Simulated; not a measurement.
**Ba₄LiBi₃O₁₂ — ²⁰⁹Bi nuclear quadrupole resonance**

Cell: a Materials Project structure (computed, not necessarily an observed phase), atoms as given.

Space group Im-3m (No. 229); a = 8.6376 Å.

```csv
site,Wyckoff,site symmetry,x,y,z
Ba,8c,.-3m,0.2500,0.2500,0.2500
Li,2a,m-3m,0.0000,0.0000,0.0000
Bi,6b,4/mm.m,0.5000,0.0000,0.0000
O9,12e,4m.m,0.2611,0.0000,0.0000
O15,12d,-4m.2,0.2500,0.0000,0.5000
```

One atom of each set is listed; the run and its k-mesh use a cell of 20 atoms with edges of 7.48, 7.48, 7.48 Å.

Computed with an electronic-structure code: DFT, r2SCAN, plane waves and PAW, scalar-relativistic, 500 eV cutoff, Γ-centred 4×4×4 k-points, Fermi–Dirac smearing 0.02 eV.

²⁰⁹Bi: I = 9/2, Q = -516.0 mb (year-2017 value). Static lattice, zero field.

(1) The simulated lines lie at 20.8, 41.5, 62.3, 83.1 MHz. What are |C_Q|, η and |V_zz| at Bi?

Answers

(1) For I = 9/2 and η = 0 the lines are |C_Q|/24 times 1, 2, 3 and 4; η shifts the lowest up most. Here |C_Q| = 499 MHz, η = 0.00 and |V_zz| = 40.0 × 10²¹ V/m². The calculation gives V_zz negative; the lines don't show the sign. The site has 6 O at 2.06–2.16 Å.

An axis of threefold or higher order runs through Bi, so V_zz lies along it and η is zero.

At this cell the r2SCAN pressure is -5 GPa, so with r2SCAN the cell would shrink if it were relaxed. The entry's cell may itself be off. The largest force is 0.7 eV/Å, so the atoms aren't at the calculated equilibrium and relaxing them would move these values. Spin–orbit coupling is left out, which by the program's warning shifts gradients at and beside heavy atoms such as Bi by some per cent, and by up to a factor of two. Newer work puts Q(²⁰⁹Bi) near −420 mb, which would lower these couplings by about a fifth.

The run behind this (20 atoms in its input) took 53 s on one thread of Arm Neoverse V2. The command was `dft run input.yaml --threads 1 --pin off --max-ram 2560MiB --backend cpu --events-out ev --progress --plain --runs-dir out`. The host was shared with other jobs. The program was a development build.
